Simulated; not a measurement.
# Nb2SnC (P6_3/mmc): further runs, part 2 of 2

Earlier steps stand in the parts before.

## (3) Relaxation of cell and atoms, PBEsol, target pressure 2 GPa, at which the enthalpy is minimised

Contents of input.yaml:

```yaml
crystal:
  lattice:
    - [3.2832070688, 0.0, 0.0]
    - [-1.6416035344, 2.8433407275, 0.0]
    - [0.0, 0.0, 13.76861158]
  atoms:
    - { symbol: Sn, position: [0.6666666667, 0.3333333333, 0.25] }
    - { symbol: Sn, position: [0.3333333333, 0.6666666667, 0.75] }
    - { symbol: Nb, position: [0.6666666667, 0.3333333333, 0.91668429] }
    - { symbol: Nb, position: [0.6666666667, 0.3333333333, 0.58331571] }
    - { symbol: Nb, position: [0.3333333333, 0.6666666667, 0.41668429] }
    - { symbol: Nb, position: [0.3333333333, 0.6666666667, 0.08331571] }
    - { symbol: C, position: [0.0, 0.0, 0.5] }
    - { symbol: C, position: [0.0, 0.0, 0.0] }
hamiltonian:
  xc: pbesol
  pseudopotentials: { kind: paw }
kpoints:
  mp_grid: { grid: [9, 9, 2] }
scf:
  occupations: { method: fermi_dirac, width: 0.05 }
output:
  forces: true
  stress: true
  eigenvalues: true
relax:
  f_tol: 0.01
  max_steps: 40
  cell: { stress_tol: 0.05, p_target: 2.0 }
```

Potentials or basis: built-in PAW.

Run with:

```console
dft run input.yaml --threads 4 --pin off --max-ram 11264MiB --backend cpu --events-out ev --progress --plain --runs-dir out
```

The log of the run:

```text
Warning: RAYON_NUM_THREADS=4 ignored (pool sized by the plan → 4); use --threads N
Engine: dft, aarch64-unknown-linux-gnu
Pseudopotentials: kind: paw
Pseudopotential: Sn, paw, valence charge 14, recommended cutoff 420 eV (normal), Sn.paw
Pseudopotential: Nb, paw, valence charge 13, recommended cutoff 420 eV (normal), Nb.paw
Pseudopotential: C, paw, valence charge 4, recommended cutoff 420 eV (normal), C.paw
Functional definition: PBEsol
  exchange = pbesol_x
  correlation = pbesol_c
Crystal: 8 atoms, lattice volume = 128.534 Å³
Basis set: ecut = 420 eV, 2567 PW (Γ), exchange–correlation on 48×48×192 points (8 copies of the dense FFT grid, shifted against one another)
Bands: 53, of which v1, the nominal top of the filled ones, is band 44 counted from 1 (43 counted from 0)
Symmetry: 24 space group operations
Space group: P63/mmc (ITA 194), of the structure as read, at distance tolerance 5.0e-5 Å
k-points: 24 of 162
Non-local potential: Sn, projectors of the file, l = 0: 2, l = 1: 2, l = 2: 2, l = 3: 2
Non-local potential: Nb, projectors of the file, l = 0: 3, l = 1: 2, l = 2: 2, l = 3: 1
Non-local potential: C, projectors of the file, l = 0: 2, l = 1: 2, l = 2: 1
PAW form: soft (Blöchl's): semilocal exchange-correlation on the pseudo side does not see the compensation charge
[... 115 lines left out ...]
  atom   5  Nb     0.00000000     0.00000000     0.00192082
  atom   6  Nb     0.00000000     0.00000000    -0.00192082
  atom   7  C      0.00000000     0.00000000    -0.00000000
  atom   8  C      0.00000000    -0.00000000     0.00000000
  max |Σ_I F_I| component: 1.02e-16 eV/Å
--- Stress (GPa, compression-positive) ---
        1.991655       0.000000      -0.000000
        0.000000       1.991655       0.000000
       -0.000000       0.000000       2.032464
  P = ⅓ Tr σ = 2.0053 GPa (20.053 kbar)
--- Band table (eV; the first three rows and the last of 24) ---
  k-point 0: bands = ["-37.9515", "-37.9513", "-37.8244", "-37.8242", "-14.5048", "-14.4960", "-13.8476", "-13.8476", "-13.8475", "-13.8475", "-13.8014", "-13.7909", "-13.7350", "-13.7350", "-13.7349", "-13.7349", "-4.3793", "-4.3793", "-4.3792", "-4.3792", "-4.3001", "-4.2995", "-4.1878", "-4.1878", "-4.1877", "-4.1877", "4.9628", "5.3728", "6.3225", "7.0493", "10.3827", "11.0674", "12.6726", "12.6726", "12.7053", "12.7053", "13.4220", "14.0810", "16.3385", "16.3385", "16.3563", "16.3563", "16.4838", "16.7091", "17.7502", "17.7502", "18.0096", "18.0096", "19.2434", "19.2434", "19.2829", "19.2829", "20.2455"]
  k-point 1: bands = ["-37.9514", "-37.9514", "-37.8243", "-37.8243", "-14.5004", "-14.5004", "-13.8475", "-13.8475", "-13.8475", "-13.8475", "-13.7961", "-13.7961", "-13.7350", "-13.7350", "-13.7350", "-13.7350", "-4.3793", "-4.3793", "-4.3793", "-4.3793", "-4.2998", "-4.2998", "-4.1878", "-4.1878", "-4.1878", "-4.1878", "5.1272", "5.1272", "6.7143", "6.7143", "10.7155", "10.7155", "12.6889", "12.6889", "12.6889", "12.6889", "13.7618", "13.7618", "16.3477", "16.3477", "16.3477", "16.3477", "16.6074", "16.6074", "17.8735", "17.8735", "17.8735", "17.8735", "19.2634", "19.2634", "19.2634", "19.2634", "20.2703"]
  k-point 2: bands = ["-37.9415", "-37.9413", "-37.8211", "-37.8209", "-14.4878", "-14.4803", "-13.9487", "-13.9456", "-13.8733", "-13.8731", "-13.7908", "-13.7887", "-13.7689", "-13.7638", "-13.7386", "-13.7383", "-4.3852", "-4.3852", "-4.3537", "-4.3536", "-4.2825", "-4.2820", "-4.2017", "-4.2011", "-4.1910", "-4.1910", "5.1768", "5.5141", "6.5532", "7.1278", "10.6903", "11.3337", "12.0971", "12.5249", "12.7642", "12.7919", "13.9440", "14.1281", "15.9008", "15.9756", "16.3831", "16.4995", "16.5456", "16.7209", "17.0909", "17.6356", "17.6873", "17.9631", "19.2980", "19.3735", "19.3765", "19.4721", "20.8582"]
  k-point 23: bands = ["-37.8236", "-37.8236", "-37.8236", "-37.8236", "-14.3504", "-14.3504", "-14.3355", "-14.3355", "-14.3344", "-14.3344", "-14.0216", "-14.0216", "-13.8518", "-13.8518", "-13.8513", "-13.8513", "-4.2829", "-4.2829", "-4.2766", "-4.2766", "-4.2719", "-4.2719", "-4.2625", "-4.2625", "-4.1494", "-4.1494", "6.2467", "6.2467", "10.8643", "10.8643", "12.0134", "12.0134", "12.4717", "12.4717", "13.0188", "13.0188", "13.6647", "13.6647", "13.9111", "13.9111", "14.6064", "14.6064", "16.1088", "16.1088", "16.9543", "16.9543", "18.4416", "18.4416", "18.8669", "18.8669", "19.2965", "19.2965", "20.4802"]
--- Relaxed structure (5 steps of the walk, 4 accepted, 1 SCFs on fresh bases) ---
  F+E_penalty+E_count = -30378.94623501 eV   max|allowed force component| = 1.921e-3 eV/Å   (the final SCF, on the basis selected at the relaxed cell)
  cell:  # Å, volume = 123.1243 Å³
    - [3.220285026087367, 0.0, 0.0]
    - [-1.6101425130436835, 2.7888486400182932, 0.0]
    - [0.0, 0.0, 13.709591407261074]
  atoms:
    - { symbol: Sn, position: [0.6666666666666667, 0.3333333333333334, 0.25000000000000006] }
    - { symbol: Sn, position: [0.3333333333333334, 0.6666666666666669, 0.7500000000000001] }
    - { symbol: Nb, position: [0.6666666666666667, 0.3333333333333334, 0.9170191200076123] }
    - { symbol: Nb, position: [0.6666666666666667, 0.3333333333333334, 0.5829808799923879] }
    - { symbol: Nb, position: [0.3333333333333334, 0.6666666666666669, 0.4170191200076125] }
    - { symbol: Nb, position: [0.3333333333333334, 0.6666666666666669, 0.0829808799923876] }
    - { symbol: C, position: [-1.090467999503623e-34, -1.5698941172887012e-34, 0.5000000000000001] }
    - { symbol: C, position: [-1.004533110858493e-34, -1.153607587311023e-34, -7.874448096570571e-21] }
```

It took 15 s on 4 threads of Arm Neoverse V2, shared host; peak memory 0.57 GiB.

What came out:

```yaml
Free_energy: -30378.9462 eV
Relaxed_volume: 15.39 Å³/atom
Relaxed_cell: a = 3.220 Å, b = 3.220 Å, c = 13.710 Å, α = 90.00°, β = 90.00°, γ = 120.00°
Space_group_after_relaxing_to_0.05_Å: P6_3/mmc (No. 194)
Energy_change_on_relaxing_the_enthalpy_is_what_falls: -11.6 meV/atom
Ionic_steps: 5
Pressure_after_relaxing: 2.0 GPa
Band_gap_on_the_k_mesh: none (metal or under the smearing width)
```

The path:
| step | energy change (eV) | largest force (eV/Å) | volume (Å³) |
| --- | --- | --- | --- |
| 1 | 0.0000 | 0.5495 | 128.53 |
| 2 | -0.0984 | 0.1115 | 123.49 |
| 3 | -0.0953 | 0.0169 | 123.05 |
| 4 | -0.0963 | 0.0020 | 123.12 |
| 5 | -0.0932 | 0.0019 | 123.12 |

Final structure:
```xyz
8
Lattice="3.2203 0.0000 0.0000 -1.6101 2.7888 0.0000 0.0000 0.0000 13.7096" Properties=species:S:1:pos:R:3 pbc="T T T"
Sn    1.6101    0.9296    3.4274
Sn    0.0000    1.8592   10.2822
Nb    1.6101    0.9296   12.5720
Nb    1.6101    0.9296    7.9924
Nb    0.0000    1.8592    5.7172
Nb    0.0000    1.8592    1.1376
C     0.0000    0.0000    6.8548
C     0.0000    0.0000    0.0000
```

Levels at points of the mesh, in eV from the Fermi level:
```tsv
k point	band 41	band 42	band 43	band 44	band 45	band 46	band 47	band 48
(0.00, 0.00, 0.00)	-0.80	-0.80	-0.67	-0.44	0.60	0.60	0.86	0.86
(0.00, 0.00, -0.50)	-0.81	-0.81	-0.55	-0.55	0.72	0.72	0.72	0.72
```

Caveat: the plane-wave basis is chosen anew once the cell has moved, so the energies of steps on either side of that aren't comparable; the PAW data sets come from PBE, with cores solved anew for the run's functional, which leaves a small shift of forces and pressure.

## (4) Relaxation of cell and atoms, PBEsol, target pressure 5 GPa, at which the enthalpy is minimised

input.yaml: that of step 3 with these lines changed.

```diff
@@ -28,2 +28,2 @@
   max_steps: 40
-  cell: { stress_tol: 0.05, p_target: 2.0 }
+  cell: { stress_tol: 0.05, p_target: 5.0 }
```

Run with:

```console
dft run input.yaml --threads 4 --pin off --max-ram 11264MiB --backend cpu --events-out ev --progress --plain --runs-dir out
```

Run time: 15 s. Hardware: 4 threads of Arm Neoverse V2, shared host; peak memory 0.58 GiB.

Results (log left out):

```yaml
Free_energy: -30378.9031 eV
Relaxed_volume: 15.14 Å³/atom
Relaxed_cell: a = 3.201 Å, b = 3.201 Å, c = 13.650 Å, α = 90.00°, β = 90.00°, γ = 120.00°
Space_group_after_relaxing_to_0.05_Å: P6_3/mmc (No. 194)
Energy_change_on_relaxing_the_enthalpy_is_what_falls: -6.3 meV/atom
Ionic_steps: 5
Pressure_after_relaxing: 5.0 GPa
Largest_force_after_relaxing: 0.007 eV/Å
Band_gap_on_the_k_mesh: none (metal or under the smearing width)
```

Forces in eV/Å, atoms in the order of the input:
```
Sn   0.000  0.000  0.000
Sn   0.000  0.000  0.000
Nb   0.000  0.000  0.007
Nb   0.000  0.000 -0.007
Nb   0.000  0.000  0.007
Nb   0.000  0.000 -0.007
C    0.000  0.000  0.000
C    0.000  0.000  0.000
```

The path:
```csv
step,energy change (eV),largest force (eV/Å),volume (Å³)
1,0.0000,0.5495,128.53
2,-0.0766,0.1120,122.06
3,-0.0503,0.0122,121.02
4,-0.0541,0.0070,121.14
5,-0.0501,0.0069,121.14
```

Final structure:
```xyz
8
Lattice="3.2012 0.0000 0.0000 -1.6006 2.7723 0.0000 0.0000 0.0000 13.6504" Properties=species:S:1:pos:R:3 pbc="T T T"
Sn    1.6006    0.9241    3.4126
Sn    0.0000    1.8482   10.2378
Nb    1.6006    0.9241   12.5079
Nb    1.6006    0.9241    7.9677
Nb    0.0000    1.8482    5.6827
Nb    0.0000    1.8482    1.1425
C     0.0000    0.0000    6.8252
C     0.0000    0.0000    0.0000
```

Levels at points of the mesh, in eV from the Fermi level:
| k point | band 41 | band 42 | band 43 | band 44 | band 45 | band 46 | band 47 | band 48 |
| --- | --- | --- | --- | --- | --- | --- | --- | --- |
| (0.00, 0.00, 0.00) | -0.79 | -0.79 | -0.78 | -0.54 | 0.59 | 0.59 | 0.85 | 0.85 |
| (0.00, 0.00, -0.50) | -0.80 | -0.80 | -0.65 | -0.65 | 0.71 | 0.71 | 0.71 | 0.71 |

Caveat: the plane-wave basis is chosen anew once the cell has moved, so the energies of steps on either side of that aren't comparable; the PAW data sets come from PBE, with cores solved anew for the run's functional, which leaves a small shift of forces and pressure.

## (5) Relaxation of cell and atoms, PBEsol, target pressure 10 GPa, at which the enthalpy is minimised

input.yaml: that of step 4 with these lines changed.

```diff
@@ -28,2 +28,2 @@
   max_steps: 40
-  cell: { stress_tol: 0.05, p_target: 5.0 }
+  cell: { stress_tol: 0.05, p_target: 10.0 }
```

Potentials or basis: built-in PAW.

Run with:

```console
dft run input.yaml --threads 4 --pin off --max-ram 11264MiB --backend cpu --events-out ev --progress --plain --runs-dir out
```

The log of the run:

```text
Warning: RAYON_NUM_THREADS=4 ignored (pool sized by the plan → 4); use --threads N
Engine: dft, aarch64-unknown-linux-gnu
Pseudopotentials: kind: paw
Pseudopotential: Sn, paw, valence charge 14, recommended cutoff 420 eV (normal), Sn.paw
Pseudopotential: Nb, paw, valence charge 13, recommended cutoff 420 eV (normal), Nb.paw
Pseudopotential: C, paw, valence charge 4, recommended cutoff 420 eV (normal), C.paw
Functional definition: PBEsol
  exchange = pbesol_x
  correlation = pbesol_c
Crystal: 8 atoms, lattice volume = 128.534 Å³
Basis set: ecut = 420 eV, 2567 PW (Γ), exchange–correlation on 48×48×192 points (8 copies of the dense FFT grid, shifted against one another)
Bands: 53, of which v1, the nominal top of the filled ones, is band 44 counted from 1 (43 counted from 0)
Symmetry: 24 space group operations
Space group: P63/mmc (ITA 194), of the structure as read, at distance tolerance 5.0e-5 Å
k-points: 24 of 162
Non-local potential: Sn, projectors of the file, l = 0: 2, l = 1: 2, l = 2: 2, l = 3: 2
Non-local potential: Nb, projectors of the file, l = 0: 3, l = 1: 2, l = 2: 2, l = 3: 1
Non-local potential: C, projectors of the file, l = 0: 2, l = 1: 2, l = 2: 1
PAW form: soft (Blöchl's): semilocal exchange-correlation on the pseudo side does not see the compensation charge
PAW frozen core: Sn, regenerated for the run's functional, and the local potential with it (the file was generated under x = pbe(κ = 0.804, μ = 0.2195149727645171), c = pbe(β = 0.06672455060314922))
PAW frozen core: Nb, regenerated for the run's functional, and the local potential with it (the file was generated under x = pbe(κ = 0.804, μ = 0.2195149727645171), c = pbe(β = 0.06672455060314922))
[... 118 lines left out ...]
--- Stress (GPa, compression-positive) ---
        9.960880       0.000000      -0.000000
        0.000000       9.960880       0.000000
       -0.000000       0.000000       9.974354
  P = ⅓ Tr σ = 9.9654 GPa (99.654 kbar)
--- Band table (eV; the first three rows and the last of 24) ---
  k-point 0: bands = ["-37.0690", "-37.0687", "-36.9403", "-36.9399", "-13.6743", "-13.6621", "-12.9403", "-12.9362", "-12.9362", "-12.9361", "-12.9361", "-12.9258", "-12.8305", "-12.8305", "-12.8303", "-12.8303", "-3.5905", "-3.5905", "-3.5904", "-3.5904", "-3.5228", "-3.5222", "-3.3861", "-3.3861", "-3.3861", "-3.3861", "5.5869", "6.0914", "6.8746", "7.7283", "11.0319", "11.7469", "13.4783", "13.4783", "13.5167", "13.5167", "14.1956", "14.8696", "17.0380", "17.1954", "17.1954", "17.2199", "17.2199", "17.3015", "18.5766", "18.5766", "18.8543", "18.8543", "20.0571", "20.0571", "20.0927", "20.0927", "21.0979"]
  k-point 1: bands = ["-37.0688", "-37.0688", "-36.9401", "-36.9401", "-13.6682", "-13.6682", "-12.9361", "-12.9361", "-12.9361", "-12.9361", "-12.9330", "-12.9330", "-12.8304", "-12.8304", "-12.8304", "-12.8304", "-3.5905", "-3.5905", "-3.5905", "-3.5905", "-3.5225", "-3.5225", "-3.3861", "-3.3861", "-3.3861", "-3.3861", "5.7779", "5.7779", "7.3481", "7.3481", "11.3827", "11.3827", "13.4974", "13.4974", "13.4974", "13.4974", "14.5401", "14.5401", "17.1832", "17.1832", "17.2082", "17.2082", "17.2082", "17.2082", "18.7079", "18.7079", "18.7079", "18.7079", "20.0751", "20.0751", "20.0751", "20.0751", "21.1178"]
  k-point 2: bands = ["-37.0575", "-37.0572", "-36.9355", "-36.9352", "-13.6539", "-13.6436", "-13.0578", "-13.0523", "-12.9649", "-12.9646", "-12.9087", "-12.9028", "-12.8857", "-12.8828", "-12.8358", "-12.8355", "-3.5981", "-3.5980", "-3.5612", "-3.5611", "-3.5019", "-3.5014", "-3.4022", "-3.4014", "-3.3898", "-3.3898", "5.8230", "6.2426", "7.1122", "7.7904", "11.3576", "12.0225", "12.8570", "13.3195", "13.5716", "13.6042", "14.7146", "14.9158", "16.7030", "16.7775", "16.9767", "17.3671", "17.3795", "17.4305", "17.8867", "18.4293", "18.5403", "18.7891", "20.0926", "20.1805", "20.2059", "20.3024", "21.7729"]
  k-point 23: bands = ["-36.9260", "-36.9260", "-36.9260", "-36.9260", "-13.5064", "-13.5064", "-13.4818", "-13.4818", "-13.4801", "-13.4801", "-13.1779", "-13.1779", "-12.9891", "-12.9891", "-12.9883", "-12.9883", "-3.4840", "-3.4840", "-3.4814", "-3.4814", "-3.4744", "-3.4744", "-3.4703", "-3.4703", "-3.3478", "-3.3478", "6.9902", "6.9902", "11.5880", "11.5880", "12.6718", "12.6718", "13.2178", "13.2178", "13.7049", "13.7049", "14.3098", "14.3098", "14.6246", "14.6246", "15.3591", "15.3591", "16.8619", "16.8619", "17.9247", "17.9247", "19.4389", "19.4389", "19.7613", "19.7613", "20.2023", "20.2023", "21.4427"]
--- Relaxed structure (5 steps of the walk, 5 accepted, 1 SCFs on fresh bases) ---
  F+E_penalty+E_count = -30378.76656009 eV   max|allowed force component| = 1.281e-3 eV/Å   (the final SCF, on the basis selected at the relaxed cell)
  cell:  # Å, volume = 118.1902 Å³
    - [3.17119504610887, 0.0, 0.0]
    - [-1.585597523054435, 2.746335470285646, 0.0]
    - [0.0, 0.0, 13.570780027807578]
  atoms:
    - { symbol: Sn, position: [0.6666666666666666, 0.33333333333333326, 0.25] }
    - { symbol: Sn, position: [0.33333333333333326, 0.6666666666666665, 0.75] }
    - { symbol: Nb, position: [0.6666666666666666, 0.33333333333333326, 0.9152812064560362] }
    - { symbol: Nb, position: [0.6666666666666666, 0.33333333333333326, 0.5847187935439638] }
    - { symbol: Nb, position: [0.33333333333333326, 0.6666666666666665, 0.41528120645603633] }
    - { symbol: Nb, position: [0.33333333333333326, 0.6666666666666665, 0.08471879354396365] }
    - { symbol: C, position: [5.297107202664253e-34, 3.7077723983605046e-34, 0.5] }
    - { symbol: C, position: [5.123916427642796e-34, 5.750398676810301e-35, -5.955051373031488e-20] }
```

Run time: 14 s. Hardware: 4 threads of Arm Neoverse V2, shared host; peak memory 0.57 GiB.

What came out:

- Free energy: -30378.7666 eV
- Relaxed volume: 14.77 Å³/atom
- Relaxed cell: a = 3.171 Å, b = 3.171 Å, c = 13.571 Å, α = 90.00°, β = 90.00°, γ = 120.00°
- Space group after relaxing (to 0.05 Å): P6_3/mmc (No. 194)
- Energy change on relaxing (the enthalpy is what falls): +10.8 meV/atom
- Ionic steps: 6
- Pressure after relaxing: 10.0 GPa
- Band gap on the k mesh: none (metal or under the smearing width)

The path:
```tsv
step	energy change (eV)	largest force (eV/Å)	volume (Å³)
1	0.0000	0.5495	128.53
2	0.9041	0.0138	110.91
3	0.0211	0.0430	119.27
4	0.0736	0.0040	118.31
5	0.0811	0.0013	118.19
6	0.0865	0.0013	118.19
```

Final structure:
```xyz
8
Lattice="3.1712 0.0000 0.0000 -1.5856 2.7463 0.0000 0.0000 0.0000 13.5708" Properties=species:S:1:pos:R:3 pbc="T T T"
Sn    1.5856    0.9154    3.3927
Sn    0.0000    1.8309   10.1781
Nb    1.5856    0.9154   12.4211
Nb    1.5856    0.9154    7.9351
Nb    0.0000    1.8309    5.6357
Nb    0.0000    1.8309    1.1497
C     0.0000    0.0000    6.7854
C     0.0000    0.0000    0.0000
```

Levels at points of the mesh, in eV from the Fermi level:
```
            k point  band 41  band 42  band 43  band 44  band 45  band 46  band 47  band 48
 (0.00, 0.00, 0.00)    -0.82    -0.79    -0.79    -0.71     0.56     0.56     0.84     0.84
(0.00, 0.00, -0.50)    -0.80    -0.80    -0.80    -0.80     0.70     0.70     0.70     0.70
```

Caveat: the plane-wave basis is chosen anew once the cell has moved, so the energies of steps on either side of that aren't comparable; the PAW data sets come from PBE, with cores solved anew for the run's functional, which leaves a small shift of forces and pressure.

## (6) Overview

```csv
cell,target pressure (GPa),gap on the mesh (eV),pressure (GPa)
relaxed,0,none,0.0
relaxed to 2 GPa,2,none,2.0
relaxed to 5 GPa,5,none,5.0
relaxed to 10 GPa,10,none,10.0
```

Alike in all rows: task relaxation of cell and atoms; level PBEsol; potentials or basis built-in PAW; no spin polarisation; k mesh 9 × 9 × 2; cutoff (eV) 420; smearing fermi-dirac 0.05 eV.

Caveats: the plane-wave basis is chosen anew once the cell has moved, so the energies of steps on either side of that aren't comparable; the PAW data sets come from PBE, with cores solved anew for the run's functional, which leaves a small shift of forces and pressure.

Absolute energies hang on the potentials; compare differences alone.
